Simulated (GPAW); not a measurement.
Ir:

```
Ir
1.0
     2.75138    0.00000    0.00000
    -1.37569    2.38276    0.00000
     0.00000    0.00000    4.46229
Ir
2
Direct
  0.33333 0.66667 0.25000
  0.66667 0.33333 0.75000
```

This isn't the form of Ir at room conditions, which is fcc.

- Program: GPAW 26.7.0
- Task: relaxation of cell and atoms
- Functional: PBEsol
- Dispersion: D3(BJ)+ATM
- Potentials or basis: PAW data sets generated in the run's folder for this functional
- Cutoff: 600 eV
- Basis: pw
- k mesh: 8 × 8 × 5
- Occupations: fermi-dirac, width 0.05 eV
- Spin: no spin polarisation

At the start: pressure -18.2 GPa; volume 14.63 Å³/atom.

**Question.** Where does the relaxation end?

**Answer.** Over 6 steps the energy falls by 44.1 meV/atom and the volume is 13.89 Å³/atom (-5.0 %); space group P6_3/mmc (No. 194, to 0.05 Å).

The path:
```
step  energy change (eV)  largest force (eV/Å)  pressure (GPa)  volume (Å³)
   1              0.0000                0.0000          -18.18        29.25
   2             -0.0790                0.0000           -6.27        28.23
   3             -0.0880                0.0000            0.57        27.73
   4             -0.0881                0.0000            0.01        27.77
   5             -0.0882                0.0000           -0.07        27.78
   6             -0.0882                0.0000           -0.05        27.78
```

Final structure:
```
Ir
1.0
     2.70783    0.00000    0.00000
    -1.35391    2.34505    0.00000
     0.00000    0.00000    4.37452
Ir
2
Direct
  0.33333 0.66667 0.25000
  0.66667 0.33333 0.75000
```

Caveat: the real-space grid changes only in steps as the cell moves; pairwise dispersion overbinds metals, which lowers pressure and volume.

Run time: the GPAW run behind this (2 atoms in its input) needed 60 s (wall time) on one thread of AMD EPYC 7R43 (Zen 3). The host was shared with other jobs.
